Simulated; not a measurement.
A plane-wave DFT run (scalar-relativistic PAW potentials unless the input names others): input and command.

```yaml
crystal:
  lattice:
    - [-0.2284194849, -3.0763178802, -2.9592753226]
    - [-2.74202885, -0.1976773519, -2.9900174556]
    - [2.6747427975, 3.1012582267, -5.7150715067]
  atoms:
    - { symbol: Al, position: [-0.0108448915, -0.0021121526, -0.0050277788] }
    - { symbol: Al, position: [0.5063644326, 0.5161414767, 0.4934739453] }
    - { symbol: P, position: [0.3664424834, 0.3740370358, 0.8869436924] }
    - { symbol: P, position: [0.8880379756, 0.8619336401, 0.3746101411] }
basis:
  ecutwfc: "300 eV"
kpoints:
  mp_grid: { grid: [6, 6, 6] }
hamiltonian:
  xc: pbe
scf:
  occupations: { method: gaussian, width: 0.05 }
output:
  forces: true
  eigenvalues: true
  stress: true
```

```bash
dft run input.yaml --threads 1 --pin off --max-ram 2560MiB --backend cpu --events-out ev --progress --plain --runs-dir out
```

Abridged log:
```
Warning: basis.ecutwfc = 300 eV is below the records' recommended 420 eV, and the density's cutoff is lower with it unless basis.ecutrho_ratio is high enough to keep the records' density cutoff: compare with a run at a higher cutoff
Pseudopotentials: kind: paw
Pseudopotential: Al, paw, valence charge 3, recommended cutoff 420 eV (normal)
Pseudopotential: P, paw, valence charge 5, recommended cutoff 420 eV (normal)
Functional definition: PBE
Crystal: 4 atoms, lattice volume = 94.036 Å³
Basis set: ecut = 300 eV, 1101 PW (Γ), exchange–correlation on 50×48×80 points (8 copies of the dense FFT grid, shifted against one another)
Bands: 12, of which v1, the nominal top of the filled ones, is band 8 counted from 1 (7 counted from 0)
Symmetry: 1 space group operations
Space group: P1 (ITA 1), of the structure as read, at distance tolerance 4.5e-5 Å
k-points: 112 of 216 (time reversal used)
Initial density: superposition of atomic densities (neutral atoms: chi_scale 0, normalization atom), corrected by the library's trained network
Initial wavefunctions: pseudopotential atomic-orbital guess
Functional: x = pbe(κ = 0.804, μ = 0.21951497), c = pbe(β = 0.06672455)
SCF iter   1: F=—  HF=-2587.954006 eV  |F-HF|=—  |Δ(HF+E_count)|=         —  Δρ=1.71e-3  dr2=2.34e-3  ethr=1.77e-3  ⟨swp⟩=7.3  Hψ=10856  notcnv=0
SCF iter   2: F=—  HF=-2587.954792 eV  |F-HF|=—  |Δ(HF+E_count)|=   7.86e-4  Δρ=7.35e-4  dr2=2.30e-4  ethr=1.46e-5  ⟨swp⟩=2.6  Hψ=3294  notcnv=0
SCF iter   3: F=—  HF=-2587.955192 eV  |F-HF|=—  |Δ(HF+E_count)|=   4.00e-4  Δρ=3.22e-4  dr2=9.25e-5  ethr=1.43e-6  ⟨swp⟩=2.6  Hψ=2125  notcnv=0
SCF iter   4: F=—  HF=-2587.955462 eV  |F-HF|=—  |Δ(HF+E_count)|=   2.71e-4  Δρ=1.26e-4  dr2=3.80e-5  ethr=5.78e-7  ⟨swp⟩=2.2  Hψ=1930  notcnv=0
SCF iter   5: F=—  HF=-2587.955465 eV  |F-HF|=—  |Δ(HF+E_count)|=   2.51e-6  Δρ=3.85e-5  dr2=5.26e-7  ethr=2.37e-7  ⟨swp⟩=2.0  Hψ=1822  notcnv=0
SCF iter   6: F=—  HF=-2587.955466 eV  |F-HF|=—  |Δ(HF+E_count)|=   1.53e-6  Δρ=1.14e-5  dr2=1.67e-7  ethr=6.25e-10  ⟨swp⟩=7.9  Hψ=8314  notcnv=0
SCF iter   7: F=-2587.955466 eV  HF=-2587.955466 eV  |F-HF|=4.14e-9  |Δ(HF+E_count)|=   5.35e-8  Δρ=2.71e-6  dr2=5.21e-9  ethr=6.25e-10  ⟨swp⟩=4.9  Hψ=4748  notcnv=0
SCF 1 converged in 7 iterations: F = -2587.955466 eV  dr2 = 5.21e-9
SCF converged after 7 iterations
Free energy (F): -2587.955466 eV
Harris-Foulkes:  -2587.955466 eV  (|F-HF|=4.14e-9)
Internal energy: -2587.955466 eV  (E = F + TS)
E sigma→0 (E₀):  -2587.955466 eV
Fermi energy:    4.650926 eV
--- Forces (eV/Å), atoms counted from 1 ---
  atom   1  Al     0.19691385     0.00280123    -0.97075552
  atom   2  Al     0.68868250    -0.07472565    -0.25147091
  atom   3  P     -0.37680681    -0.26523606     1.09372009
  atom   4  P     -0.50877890     0.33715209     0.12847223
--- Stress (GPa, compression-positive) ---
       -2.683701      -6.685147      -2.966763
       -6.685145      -9.662572      -0.242907
       -2.966766      -0.242902      -6.851134
  P = ⅓ Tr σ = -6.3991 GPa (-63.991 kbar)
```

Apart from outputs and empty bands, the input differs from a reference run on usual settings in basis.ecutwfc: 420 → "300 eV". The reference, at the same geometry (not necessarily relaxed), gave pressure -6.51 GPa, largest force 1.193 eV/Å, gap on the mesh 1.02 eV. This run converged in 7 SCF iterations (reference: 7) with an energy at zero smearing 32.79 meV/atom above the reference's, pressure -6.40 GPa, largest force 1.187 eV/Å, gap on the mesh 1.02 eV. Its cutoff is looser than usual, and the result moved.

Time: 8.7 s on 1 thread of Arm Neoverse V2, with other jobs on the host, peak memory 0.36 GiB.